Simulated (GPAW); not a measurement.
# TiTe (P6_3/mmc) in GPAW: equation of state with r2SCAN

Aim: the equation of state of TiTe with r2SCAN.

Program: GPAW 26.7.0. These are calculated values, not measurements. Logs are shortened: lines on timing, memory, paths and dates and some standing lists are left out, and cuts for length are marked. The log counts tension as positive stress, the text compression.

## Step 1: The crystal as given

The structure is hexagonal, space group P6_3/mmc (No. 194). Conventional cell: a = 3.842 Å, b = 3.842 Å, c = 6.403 Å, α = 90.00°, β = 90.00°, γ = 120.00°. Around Te (site symmetry -6m2) lie 6 Ti at 2.74 Å. Ti (site symmetry -3m) has 6 Te at 2.74 Å as nearest neighbours.

## Step 2: Equation of state, r2SCAN

Input file run.py:

```python
from ase import Atoms
from ase.eos import EquationOfState
from ase.io import Trajectory
from ase.units import GPa
from ase.parallel import parprint
from gpaw import GPAW, PW

atoms = Atoms(['Te', 'Te', 'Ti', 'Ti'],
              cell=[[3.842, 0.0, 0.0],
                    [-1.921, 3.3272696013, 0.0],
                    [0.0, 0.0, 6.403]],
              scaled_positions=[[0.6666666667, 0.3333333333, 0.75],
                                [0.3333333333, 0.6666666667, 0.25],
                                [0.0, 0.0, 0.5],
                                [0.0, 0.0, 0.0]],
              pbc=True)

traj = Trajectory('eos.traj', 'w')
volumes, energies = [], []
for x in [0.94, 0.96, 0.98, 1.0, 1.02, 1.04, 1.06]:
    a = atoms.copy()
    a.set_cell(atoms.cell * x**(1 / 3), scale_atoms=True)
    calc = GPAW(mode=PW(600),
                xc='MGGA_X_R2SCAN+MGGA_C_R2SCAN',
                kpts={'size': (7, 7, 4), 'gamma': True},
                occupations={'name': 'fermi-dirac', 'width': 0.05},
                nbands=34,
                convergence={'density': 1e-05, 'energy': 1e-05},
                maxiter=150,
                txt=f'eos-{x:.2f}.txt')
    a.calc = calc
    energies.append(a.get_potential_energy(force_consistent=True))
    volumes.append(a.get_volume())
    p = -a.get_stress()[:3].mean() / GPa
    calc.write(f'eos-{x:.2f}.gpw')
    traj.write(a)
    parprint(f'{x:.2f} {volumes[-1]:10.4f} A^3 {energies[-1]:14.6f} eV {p:9.3f} GPa', flush=True)

v0, e0, B = EquationOfState(volumes, energies, eos='birchmurnaghan').fit()
parprint(f'V0 = {v0:.4f} A^3, E0 = {e0:.6f} eV, B0 = {B / GPa:.2f} GPa')
```

Potentials or basis: GPAW PAW data sets (gpaw-data 1.2.1), pw.

Launch:

```bash
$ OMP_NUM_THREADS=1 mpirun -n 4 gpaw python run.py
```

The log of the run:

```text
__  _  _
 | _ |_)|_||  |
 |__||  | ||/\| - 26.7.0

Input parameters:
  mode=PW(ecut=600.0),
  convergence={'density': 1e-05, 'energy': 1e-05},
  kpts=MonkhorstPack(size=(7, 7, 4), gamma=True),
  maxiter=150,
  nbands=34,
  occupations=Occupations(name='fermi-dirac', width=0.05),
  xc=XC(name='MGGA_X_R2SCAN+MGGA_C_R2SCAN')

Diagonalizing LCAO Hamiltonian
Converting LCAO to pw mode

            Te

       Ti
        Te

       Ti

Atoms  # Å, Bohr magnetons
|   | symbol |         x |        y |        z |    initial magnetic moments |
|---|--------|-----------|----------|----------|-----------------------------|
| 0 |     Te |  1.895037 | 1.094100 | 4.737347 | ( 0.0000,  0.0000,  0.0000) |
| 1 |     Te | -0.000000 | 2.188201 | 1.579116 | ( 0.0000,  0.0000,  0.0000) |
| 2 |     Ti |  0.000000 | 0.000000 | 3.158231 | ( 0.0000,  0.0000,  0.0000) |
| 3 |     Ti |  0.000000 | 0.000000 | 0.000000 | ( 0.0000,  0.0000,  0.0000) |

Unit cell  # Å
| periodic |         x |        y |        z |  lengths |     angles |
|----------|-----------|----------|----------|----------|------------|
|      yes |  3.790075 | 0.000000 | 0.000000 | 3.790075 |  90.000000 |
|      yes | -1.895037 | 3.282301 | 0.000000 | 3.790075 |  90.000000 |
|      yes |  0.000000 | 0.000000 | 6.316462 | 6.316462 | 120.000000 |

Number of symmetries: 12
Symmetry operations  # r_c * U_cc + t_c -> r_c
|    | kind |            matrix            |
|----|------|------------------------------|
|  0 |  σ   |  1, 1, 0,  0,-1, 0,  0, 0, 1 |
|  1 |  S6  |  1, 1, 0, -1, 0, 0,  0, 0,-1 |
|  2 |  E   |  1, 0, 0,  0, 1, 0,  0, 0, 1 |
|  3 |  C2  |  1, 0, 0, -1,-1, 0,  0, 0,-1 |
|  4 |  C2  |  0, 1, 0,  1, 0, 0,  0, 0,-1 |
|  5 |  C3  |  0, 1, 0, -1,-1, 0,  0, 0, 1 |
|  6 |  S6  |  0,-1, 0,  1, 1, 0,  0, 0,-1 |
|  7 |  σ   |  0,-1, 0, -1, 0, 0,  0, 0, 1 |
|  8 |  σ   | -1, 0, 0,  1, 1, 0,  0, 0, 1 |
|  9 |  i   | -1, 0, 0,  0,-1, 0,  0, 0,-1 |
| 10 |  C3  | -1,-1, 0,  1, 0, 0,  0, 0, 1 |
| 11 |  C2  | -1,-1, 0,  0, 1, 0,  0, 0,-1 |

BZ-sampling:
  Number of BZ points: 196
  Number of IBZ points: 28

  Monkhorst-Pack size: [7, 7, 4]
  Monkhorst-Pack shift: [0.0, 0.0, 0.125]

K-points  # in reciprocal-cell coordinates
|     |                                coordinates |     weight |
|-----|--------------------------------------------|------------|
|   0 | (  0.00000000,   0.00000000,   0.00000000) | 0.00510204 |
|   1 | (  0.00000000,   0.00000000,   0.25000000) | 0.01020408 |
|   2 | (  0.00000000,   0.00000000,   0.50000000) | 0.00510204 |
|   3 | (  0.14285714,   0.00000000,  -0.25000000) | 0.03061224 |
|   4 | (  0.14285714,   0.00000000,   0.00000000) | 0.03061224 |
|   5 | (  0.14285714,   0.00000000,   0.25000000) | 0.03061224 |
|   6 | (  0.14285714,   0.00000000,   0.50000000) | 0.03061224 |
|   7 | (  0.28571429,  -0.14285714,   0.00000000) | 0.03061224 |
|   8 | (  0.28571429,  -0.14285714,   0.25000000) | 0.06122449 |
|   9 | (  0.28571429,  -0.14285714,   0.50000000) | 0.03061224 |
| ... |                                            |            |
|  27 | (  0.42857143,   0.42857143,   0.50000000) | 0.03061224 |

Plane wave coefficients: 2645
Cutoff: 600.0 eV

Spin-components: 1 (collinear spins)
Bands:           34
Projectors:      22
Spin-degeneracy: 2
Datatype:        complex128

Parallelization:
  kpt:    4
  domain: 1
  band:   1

Density:
  Valence electrons: 36.0
  Components: 1
  Grid points: [24 24 36]
  Charge: 0.0  # |e|

Potential:
  Grid points: [24 24 36]

species:
  Te:
    name:    Tellurium
    Z:       52.0
    valence: 6
    core:    46
    charge:  0.0  # [|e|]
    compensation charges:
      type: gauss
      rc: 0.36  # [Å]
      lmax: 2
    cutoffs:
      filter: 2.09  # [Å]
      core: 3.17  # [Å]
    projectors
    | kind |    occ | energy [eV] | rcut [Å] |
    |------|--------|-------------|----------|
    |   5s |  2.000 |     -15.089 |    1.180 |
    |   5p |  4.000 |      -5.955 |    1.196 |
    |    s |        |      12.123 |    1.180 |
    |    p |        |      21.256 |    1.196 |
    |    d |        |       0.000 |    1.238 |

    Using partial waves for Te as LCAO basis

  Ti:
    name:    Titanium
    Z:       22.0
    valence: 12
    core:    10
    charge:  0.0  # [|e|]
    compensation charges:
      type: gauss
      rc: 0.38  # [Å]
      lmax: 2
    cutoffs:
      filter: 2.23  # [Å]
      core: 1.02  # [Å]
    projectors
    | kind |    occ | energy [eV] | rcut [Å] |
    |------|--------|-------------|----------|
    |   3s |  2.000 |     -62.623 |    1.270 |
    |   4s |  2.000 |      -4.466 |    1.270 |
    |   3p |  6.000 |     -38.862 |    1.058 |
    |   4p |  0.000 |      -1.466 |    1.058 |
    |   3d |  2.000 |      -4.258 |    1.058 |
    |    d |        |      22.953 |    1.058 |

    Using partial waves for Ti as LCAO basis

Reference energy: -416029.395431  # eV

eigensolver:
  PPCG
  Converge bands: occupied
  niter=2

density mixing:
  MSR1-Mixer
  Pratt-step length: 0.05
  Maximum mixing coefficient: 0.75
  Old densities: 10
  SVD Regularization: 0.005
  Good broyden scale: 1.0
  Trust region scale: 1.0
  Backstep threshold: 4.0
  History deletion threshold: 6.0
  Fourier metric: weight=20.0, sigma=0.015

occupation numbers:
  Fermi-Dirac:
    width: 0.0500  # eV

poisson solver:
  ecut: 4800.0  # eV

xc functional:
  name: MGGA_X_R2SCAN+MGGA_C_R2SCAN with 2 nearest neighbor stencil

convergence criteria:
- Maximum integral of absolute [dens]ity change: 1e-05 electrons / valence electron
- Maximum [total energy] change in last 3 cyles: 1e-05 eV / valence electron
- Maximum integral of absolute [eigenst]ate change: 4e-08 eV^2 / valence electron
maximum number of iterations: 150

SCF iterations
|iter     | |      energy | eigst |  dens |
|---------|-|-------------|-------|-------|
|iter:   1| |  -70.908341 | +0.44 |       |
|iter:   2| |  -61.692370 | -1.39 | -1.37 |
|iter:   3| |  -61.755506 | -2.30 | -1.41 |
|iter:   4| |  -61.795596 | -2.52 | -1.52 |
|iter:   5| |  -61.770965 | -2.54 | -1.72 |
|iter:   6| |  -61.773025 | -4.17 | -2.35 |
|iter:   7| |  -61.772584 | -4.85 | -2.48 |
|iter:   8| |  -61.772741 | -5.28 | -2.65 |
|iter:   9| |  -61.772485c| -5.82 | -2.68 |
|iter:  10| |  -61.772225 | -4.73 | -2.75 |
|iter:  11| |  -61.772304c| -5.67 | -3.04 |
|iter:  12| |  -61.772310c| -5.86 | -3.38 |
|iter:  13| |  -61.772310c| -7.18 | -4.01 |
|iter:  14| |  -61.772310c| -8.06c| -4.99 |
|iter:  15| |  -61.772310c| -8.46c| -5.47c|

Converged in 15 steps
Energy contributions relative to reference atoms: (reference = -416029.395431)

Energy contributions:
  Kinetic:          50.440563
  Coulomb:         -40.689178
  Zero:             -0.674640
  External:          0.000000
  Xc:              -70.834551
  Entropy:          -0.029006
  Spinorbit:         0.000000
  ----------------------------
  Free energy:     -61.786813
  Extrapolated:    -61.772310

dipole moment: (-11.988182, -20.764140, -19.979351)  # |e|*Ang

Fermi level: 10.741
Eigenvalues  # (at kpt = [0.000, 0.000, 0.000])
| band index |      eig [eV] | occ [0-2] |
|------------|---------------|-----------|
|          0 |       -48.989 |     2.000 |
|        ... |               |           |
|         13 |         8.851 |     2.000 |
|         14 |         9.486 |     2.000 |
|         15 |         9.718 |     2.000 |
|         16 |         9.718 |     2.000 |
|         17 |        10.075 |     2.000 |
|         18 |        10.075 |     2.000 |
[... 8 lines left out ...]
|         27 |        16.409 |     0.000 |
|         28 |        16.842 |     0.000 |
|        ... |               |           |
|         33 |        25.062 |     0.000 |

No gap
No difference between direct/indirect transitions

Stress tensor  # eV/Ang^3
|         x |         y |         z |
|-----------|-----------|-----------|
| -0.064124 |  0.000000 |  0.000000 |
|  0.000000 | -0.064124 |  0.000000 |
|  0.000000 |  0.000000 | -0.106366 |

# Writing to eos-0.96.gpw (mode='')
```

Wall time 5.9 min (4 MPI ranks of Arm Neoverse V2, shared host); peak memory 0.62 GiB.

Results:

- Equilibrium volume: 21.98 Å³/atom (rough: see the caveat)
- Bulk modulus at fixed shape and positions: 91 GPa (rough)

Energy against volume, from the lowest point:
| volume (Å³/atom) | energy (meV/atom) |
| --- | --- |
| 19.235 | 121.35 |
| 19.644 | 84.45 |
| 20.054 | 55.10 |
| 20.463 | 32.54 |
| 20.872 | 16.27 |
| 21.281 | 5.61 |
| 21.691 | 0.00 |

Caveat: the minimum lies near or beyond the end of the volumes run; the cell was scaled at fixed shape and fractional positions, which overstates the stiffness of a crystal with free parameters, most of all of layers and chains; the PAW data sets were made with another functional, which shifts forces and pressure a little. Spin-orbit coupling is left out, which matters for the levels of Te.
